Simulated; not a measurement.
## Run record: MnPt

System: MnPt, a measured crystal structure (space group P4/mmm, primitive cell doubled); the cell holds 4 atoms. Source: COD entry 1522760; it may be a high-temperature, high-pressure or metastable form.

The calculation used DFT, PBE, PAW, plane waves, scalar-relativistic (development build ahead of 0.2.0).

Input:

```yaml
crystal:
  lattice:
    - [5.654, 0.0, 0.0]
    - [0.0, 2.827, 0.0]
    - [0.0, 0.0, 3.669]
  atoms:
    - { symbol: Mn, position: [0.0, 0.0, 0.0], spin: 4.5, spin_axis: [0.0, 0.0, 4.5] }
    - { symbol: Mn, position: [0.5, 0.0, 0.0], spin: 4.5, spin_axis: [0.0, 0.0, -4.5] }
    - { symbol: Pt, position: [0.25, 0.5, 0.5] }
    - { symbol: Pt, position: [0.75, 0.5, 0.5] }
hamiltonian:
  xc: pbe
  pseudopotentials: { kind: paw }
  noncollinear_xc: multicollinear
basis:
  ecutwfc: 420
kpoints:
  mp_grid: { grid: [3, 6, 5] }
scf:
  occupations: { method: fermi_dirac, width: 0.1 }
  lower_state_search: "off"
  max_iter: 150
output:
  forces: true
  stress: true
  write_density: true
  write_potential: true
  elf: true
  volumetric_format: npy
magnetization:
  noncollinear: true
```

Command:
```sh
dft run input.yaml --threads 4 --pin off --max-ram 9216MiB --backend cpu --events-out ev --progress --plain --runs-dir out
```

Output (shortened):

```
Pseudopotentials: kind: paw
Pseudopotential: Mn, paw, valence charge 15, recommended cutoff 420 eV (normal), Mn.paw
Pseudopotential: Pt, paw, valence charge 18, recommended cutoff 420 eV (normal), Pt.paw
Functional definition: PBE
Crystal: 4 atoms, lattice volume = 58.645 Å³
Basis set: ecut = 420 eV, 1127 PW (Γ), exchange–correlation on 80×40×50 points (8 copies of the dense FFT grid, shifted against one another)
Bands: 80, of which v1, the nominal top of the filled ones, is band 66 counted from 1 (65 counted from 0)
Symmetry: 16 space group operations + 16 with time reversal
Moments: of one size on atoms that these operations exchange, one fixing the others by the rotation that the starting moments gave each, and all in one plane where the starting moments lie in one or along one axis (crystal.symmetry.detect: false holds none)
k-points: 24 of 90
Non-local potential: Mn, projectors of the file, l = 0: 3, l = 1: 2, l = 2: 3, l = 3: 1
Non-local potential: Pt, projectors of the file, l = 0: 3, l = 1: 2, l = 2: 2, l = 3: 1
Initial density: superposition of atomic densities (chi_scale 0.1, normalization cell)
Starting moments: Σ|m| = 9 μB on 2 of 4 sites
Starting magnetic order: antiferromagnet; a translation exchanges its spin sublattices: spin-degenerate at every k-point
Initial wavefunctions: pseudopotential atomic-orbital guess
Functional: x = pbe(κ = 0.804, μ = 0.2195149727645171), c = pbe(β = 0.06672455060314922)
SCF iter   1: F=—  HF=-32847.637391 eV  |F-HF|=—  |Δ(HF+E_count)|=         —  Δρ=1.75e-1  dr2=2.77e1  dr2_m=2.22e0  ethr=3.10e-3  |M|=3.33e-16 ∫|m|=6.81e0 μB  |m|>n=0.0e0 m-floor=2.5e-2 τ_xc=0.0e0  β_m=0.30  ⟨swp⟩=4.0  Hψ=5453  notcnv=0
preconditioner: auto → Kerker (q_TF=auto, 2.783 Å⁻¹)  [metal: Δε(μ)=0.025 eV  Ē_g=5.167 eV  σ=0.100 eV  W_gap=0.06  n_scr=16 (ndim 8)  ℏωp=28.3 eV  f_vac=0.000  D(μ)=3.43/eV (n_scr^D=36)]
spin=Noncollinear: Kerker preconditioning applied to the charge; magnetization (m_x, m_y, m_z) channels mix plain (no charge-response kernel on spin).
SCF iter   2: F=—  HF=-32845.407040 eV  |F-HF|=—  |Δ(HF+E_count)|=    2.23e0  Δρ=6.28e-2  dr2=1.48e0  dr2_m=5.30e-1  ethr=3.10e-3  |M|=7.92e-16 ∫|m|=7.57e0 μB  |m|>n=0.0e0 m-floor=2.5e-2 τ_xc=0.0e0  β_m=0.30  ⟨swp⟩=3.1  Hψ=3748  notcnv=0  defer=4
SCF iter   3: F=—  HF=-32845.293894 eV  |F-HF|=—  |Δ(HF+E_count)|=   1.13e-1  Δρ=3.54e-2  dr2=4.74e-1  dr2_m=1.68e-1  ethr=2.25e-3  |M|=1.04e-15 ∫|m|=7.68e0 μB  |m|>n=0.0e0 m-floor=2.5e-2 τ_xc=0.0e0  β_m=1.00  ⟨swp⟩=2.8  Hψ=3204  notcnv=0  defer=10
SCF iter   4: F=—  HF=-32845.424515 eV  |F-HF|=—  |Δ(HF+E_count)|=   1.31e-1  Δρ=1.09e-2  dr2=2.48e-2  dr2_m=1.59e-2  ethr=7.18e-4  |M|=1.38e-15 ∫|m|=7.88e0 μB  |m|>n=0.0e0 m-floor=2.5e-2 τ_xc=0.0e0  β_m=1.00  ⟨swp⟩=2.4  Hψ=3310  notcnv=0  defer=12
SCF iter   5: F=—  HF=-32845.411574 eV  |F-HF|=—  |Δ(HF+E_count)|=   1.29e-2  Δρ=3.41e-3  dr2=8.51e-3  dr2_m=1.45e-4  ethr=3.75e-5  |M|=8.33e-17 ∫|m|=7.91e0 μB  |m|>n=0.0e0 m-floor=2.5e-2 τ_xc=0.0e0  β_m=1.00  ⟨swp⟩=2.0  Hψ=3734  notcnv=0  defer=12
SCF iter   6: F=—  HF=-32845.412473 eV  |F-HF|=—  |Δ(HF+E_count)|=   8.99e-4  Δρ=1.02e-3  dr2=2.33e-4  dr2_m=1.22e-5  ethr=1.29e-5  |M|=3.33e-16 ∫|m|=7.91e0 μB  |m|>n=0.0e0 m-floor=2.5e-2 τ_xc=0.0e0  β_m=0.30  ⟨swp⟩=2.0  Hψ=3164  notcnv=0  defer=12
Mixer restart at iter 6: flushing history
spin-set hold released at iteration 6 (site moments contracting): the magnetisation degrees of freedom join the quasi-Newton model from the next iteration; the mixer history was flushed
SCF iter   7: F=—  HF=-32845.413546 eV  |F-HF|=—  |Δ(HF+E_count)|=   1.07e-3  Δρ=9.80e-4  dr2=3.08e-4  dr2_m=6.28e-5  ethr=3.52e-7  |M|=9.58e-16 ∫|m|=7.90e0 μB  |m|>n=0.0e0 m-floor=2.5e-2 τ_xc=0.0e0  β_m=0.65  ⟨swp⟩=2.0  Hψ=3454  notcnv=0  defer=12
SCF iter   8: F=—  HF=-32845.415190 eV  |F-HF|=—  |Δ(HF+E_count)|=   1.64e-3  Δρ=1.34e-3  dr2=1.02e-3  dr2_m=1.79e-4  ethr=3.52e-7  |M|=1.67e-16 ∫|m|=7.88e0 μB  |m|>n=0.0e0 m-floor=2.5e-2 τ_xc=0.0e0  β_m=0.62  ⟨swp⟩=2.0  Hψ=3530  notcnv=0  defer=12
SCF iter   9: F=—  HF=-32845.415076 eV  |F-HF|=—  |Δ(HF+E_count)|=   1.14e-4  Δρ=6.28e-4  dr2=1.10e-4  dr2_m=5.30e-5  ethr=3.52e-7  |M|=2.08e-16 ∫|m|=7.88e0 μB  |m|>n=0.0e0 m-floor=2.5e-2 τ_xc=0.0e0  β_m=0.74  ⟨swp⟩=2.0  Hψ=3102  notcnv=0  defer=12
SCF iter  10: F=—  HF=-32845.415077 eV  |F-HF|=—  |Δ(HF+E_count)|=   1.18e-6  Δρ=2.24e-4  dr2=2.98e-6  dr2_m=6.73e-6  ethr=1.67e-7  |M|=3.33e-16 ∫|m|=7.88e0 μB  |m|>n=0.0e0 m-floor=2.5e-2 τ_xc=0.0e0  β_m=0.87  ⟨swp⟩=2.0  Hψ=2292  notcnv=0  defer=12
SCF iter  11: F=—  HF=-32845.415078 eV  |F-HF|=—  |Δ(HF+E_count)|=   1.56e-6  Δρ=4.04e-5  dr2=7.31e-7  dr2_m=6.73e-9  ethr=4.52e-9  |M|=4.17e-16 ∫|m|=7.88e0 μB  |m|>n=0.0e0 m-floor=2.5e-2 τ_xc=0.0e0  β_m=0.76  ⟨swp⟩=2.0  Hψ=3392  notcnv=0  defer=12
SCF iter  12: F=—  HF=-32845.415078 eV  |F-HF|=—  |Δ(HF+E_count)|=   1.35e-7  Δρ=1.07e-5  dr2=1.02e-7  dr2_m=8.97e-10  ethr=1.11e-9  |M|=1.08e-15 ∫|m|=7.88e0 μB  |m|>n=0.0e0 m-floor=2.5e-2 τ_xc=0.0e0  β_m=0.88  ⟨swp⟩=2.1  Hψ=2681  notcnv=0  defer=12
SCF iter  13: F=-32845.415078 eV  HF=-32845.415078 eV  |F-HF|=1.16e-8  |Δ(HF+E_count)|=   1.47e-8  Δρ=3.93e-6  dr2=1.20e-8  dr2_m=5.90e-10  ethr=1.52e-10  |M|=3.33e-16 ∫|m|=7.88e0 μB  |m|>n=0.0e0 m-floor=2.5e-2 τ_xc=0.0e0  ⟨swp⟩=8.2  Hψ=10398  notcnv=0
SCF 1 converged in 13 iterations: F = -32845.415078 eV  dr2 = 1.20e-8
  greatest PAW one-centre occupation: 1.000 electrons in one spin orbital (limit 2), on the Pt atom at site 2 (counted from 0), in its partial waves of l = 0
SCF converged after 13 iterations
Stability not checked: this state was not tested for a lower state beside it, because this non-collinear magnet's GGA is evaluated by the locally collinear projection, under which the energy is not smooth in the magnetisation (locally_collinear_gga; see scf.lower_state_search)
Magnetization: |M| = 0.0000 μB,  M = (+0.0000, +0.0000, +0.0000) μB
Absolute magnetization: 7.8972 μB (∫|m|, with the PAW one-centre terms)
Moment direction: held on its axis by an average over the rotations of spin about it
  site 0: m = (+0.0000, +0.0000, +3.6742) μB, |m| = 3.6742 μB  (R = 1.12 Å)
  site 1: m = (+0.0000, +0.0000, -3.6742) μB, |m| = 3.6742 μB  (R = 1.12 Å)
  site 2: m = (+0.0000, +0.0000, -0.0000) μB, |m| = 0.0000 μB  (R = 1.12 Å)
  site 3: m = (+0.0000, +0.0000, +0.0000) μB, |m| = 0.0000 μB  (R = 1.12 Å)
Free energy (F): -32845.415078 eV
Harris-Foulkes:  -32845.415078 eV  (|F-HF|=1.16e-8)
Internal energy: -32845.361209 eV  (E = F + TS)
E sigma→0 (E₀):  -32845.388144 eV
Entropy (-TS):   -0.053869 eV (-13.467 meV/atom)
Fermi energy:    19.488615 eV
--- Per-component energies (eV) ---
  E_band       = -743.387596
  E_kinetic    = 1878.636209
  E_local      = -6684.170124  (includes V_loc(G=0)·N_el)
  E_nonlocal   = 891.561307
  E_hartree    = 2624.825707
  E_xc         = -750.092500
  E_vxc        = -895.488421  (∫ρ·V_xc dr)
  E_paw        = -21514.117453  (= ΣΔE_a)
  E_vpaw       = -1183.574129  (= ΣTr[D̂ρ^β])
  E_aug_tail   = 0.000360  (compensation charges beyond the density's cutoff)
  E_ewald      = -9292.004714
  E_smearing   = -0.053869  (= −TS)
  E_closure    = -0.000000  (closes the sum)
  Σ components = -32845.415078   (vs F -32845.415078, Δ=0.00e0)
--- Forces (eV/Å), atoms counted from 1 ---
  atom   1  Mn     0.00000000     0.00000000    -0.00000000
  atom   2  Mn     0.00000000     0.00000000    -0.00000000
  atom   3  Pt    -0.00000000     0.00000000     0.00000000
  atom   4  Pt     0.00000000     0.00000000     0.00000000
  max |Σ_I F_I| component: 2.02e-28 eV/Å
--- Stress (GPa, compression-positive) ---
       -2.093630       0.000000       0.000000
       -0.000000       1.831814       0.000000
        0.000000       0.000000       2.099227
  P = ⅓ Tr σ = 0.6125 GPa (6.125 kbar)
--- Band table (eV; the first three rows and the last of 24) ---
k-point 0: bands = ["-79.0714", "-79.0714", "-79.0630", "-79.0630", "-61.5441", "-61.5441", "-57.5402", "-57.5402", "-33.4004", "-33.4004", "-33.2681", "-33.2681", "-33.2428", "-33.2428", "-33.2040", "-33.2040", "-33.1993", "-33.1993", "-33.1860", "-33.1860", "-30.3185", "-30.3185", "-30.2420", "-30.2420", "-30.2409", "-30.2409", "-26.4053", "-26.4053", "-26.3151", "-26.3151", "-26.2988", "-26.2988", "10.2759", "10.2759", "13.5166", "13.5166", "13.6541", "13.6541", "13.7537", "13.7537", "15.1378", "15.1378", "15.1698", "15.1698", "15.5862", "15.5862", "16.2731", "16.2731", [...]
k-point 1: bands = ["-79.0714", "-79.0714", "-79.0630", "-79.0630", "-61.5441", "-61.5441", "-57.5401", "-57.5401", "-33.4022", "-33.4022", "-33.2687", "-33.2687", "-33.2477", "-33.2477", "-33.2034", "-33.2034", "-33.1987", "-33.1987", "-33.1858", "-33.1858", "-30.3169", "-30.3169", "-30.2427", "-30.2427", "-30.2424", "-30.2424", "-26.4044", "-26.4044", "-26.3173", "-26.3173", "-26.2990", "-26.2990", "10.7804", "10.7804", "13.5203", "13.5203", "13.8301", "13.8301", "13.8937", "13.8937", "14.2014", "14.2014", "15.5116", "15.5116", "16.3487", "16.3487", "16.5199", "16.5199", [...]
k-point 2: bands = ["-79.0713", "-79.0713", "-79.0629", "-79.0629", "-61.5440", "-61.5440", "-57.5400", "-57.5400", "-33.4051", "-33.4051", "-33.2695", "-33.2695", "-33.2555", "-33.2555", "-33.2023", "-33.2023", "-33.1976", "-33.1976", "-33.1855", "-33.1855", "-30.3143", "-30.3143", "-30.2457", "-30.2457", "-30.2431", "-30.2431", "-26.4028", "-26.4028", "-26.3209", "-26.3209", "-26.2993", "-26.2993", "11.9322", "11.9322", "13.4491", "13.4491", "13.4493", "13.4493", "14.2046", "14.2046", "14.2623", "14.2623", "16.0889", "16.0889", "16.3489", "16.3489", "16.3903", "16.3903", [...]
k-point 23: bands = ["-79.0608", "-79.0608", "-79.0567", "-79.0567", "-61.5345", "-61.5345", "-57.5295", "-57.5295", "-33.4037", "-33.4037", "-33.3911", "-33.3911", "-33.3307", "-33.3307", "-33.2495", "-33.2495", "-33.2372", "-33.2372", "-33.2311", "-33.2311", "-30.3406", "-30.3406", "-30.3092", "-30.3092", "-30.2362", "-30.2362", "-26.4130", "-26.4130", "-26.3947", "-26.3947", "-26.3088", "-26.3088", "13.7701", "13.7701", "14.1981", "14.1981", "14.2238", "14.2238", "14.5387", "14.5387", "15.1268", "15.1268", "15.3983", "15.3983", "15.6768", "15.6768", "16.0891", [...]
```

The run took 9.7 s on 4 threads of Arm Neoverse V2, on a shared host, peak memory 0.6 GiB.
